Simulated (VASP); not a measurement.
Wanted: the native input for a VASP 6.6.1 run.

```
Task                   : single point
Functional             : PBEsol
Potentials or basis    : VASP PAW PBE potentials, release 64 (Ga_d, P)
Cutoff                 : 520 eV
k mesh                 : 9 × 9 × 4
Occupations            : gaussian, width 0.02 eV
Spin                   : no spin polarisation
Dipole correction      : no
Further INCAR settings : ALGO = Fast; EDIFF = 1e-06; NBANDS = 26
```

The structure of GaP lies in POSCAR:

```
GaP
1.0
    3.8328272911      0.0000000000      0.0000000000
   -1.9164136455      3.3193258024      0.0000000000
    0.0000000000      0.0000000000      6.3183073272
Ga P
2 2
Direct
    0.6666666667      0.3333333333      0.5000601198
    0.3333333333      0.6666666667      0.0000601198
    0.6666666667      0.3333333333      0.8739398802
    0.3333333333      0.6666666667      0.3739398802
```

Measurements of this composition are mostly on another form, of space group No. 216.

One way to write it, as run:

INCAR

```
ALGO = Fast
EDIFF = 1E-6
ENCUT = 520
GGA = PS
ISIF = 2
ISMEAR = 0
LASPH = True
LCHARG = False
LREAL = False
LWAVE = False
NBANDS = 26
NELM = 100
PREC = Accurate
SIGMA = 0.02
```

KPOINTS

```
k-points
0
Gamma
  9 9 4
```

Potentials or basis: VASP PAW PBE potentials, release 64 (Ga_d, P).

Run with:

```bash
$ cat potpaw_PBE.64/Ga_d/POTCAR potpaw_PBE.64/P/POTCAR > POTCAR
$ mpirun -np 1 vasp_std > vasp.out
```

It gave:

| Item | Value |
| --- | --- |
| Pressure | -0.1 GPa |
| Band gap on the k mesh | 1.29 eV, direct |

Caveat: the PAW data sets were made with another functional, which shifts forces and pressure a little; an odd mesh through Γ misses points on the zone boundary, where band edges often lie.

Wall time 88 s on 1 thread of Intel(R) Xeon(R) Platinum 8488C (Sapphire Rapids), with other jobs on the host, peak memory 0.22 GiB.
